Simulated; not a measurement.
**Run times of several calculations on SiO2 with Ge replacing Si**

SiO2 with Ge replacing Si, neutral cell. Cell: 36 atoms, space group C2, a = 10.370 Å, b = 10.370 Å, c = 7.504 Å, α = 113.24°, β = 113.24°, γ = 115.40°.

All runs are DFT with the program on 4 threads of Arm Neoverse V1 (aarch64; 8 cores open to the job, memory cap 8.0 GiB, no GPU), a shared host.

Question: Rank the runs by wall time, shortest first.
A. relaxation of the ions, PBE, 420 eV, 4×4×4 k-points, smearing 0.01 eV
B. single point at relaxed positions, r2SCAN, 500 eV, 4×4×4 k-points, smearing 0.01 eV
C. single point, PBE, 420 eV, 4×4×4 k-points, smearing 0.01 eV

Answer: C (67 s, 2.3 GiB), B (2.9 min, 3.8 GiB), A (9 min, 2.5 GiB).
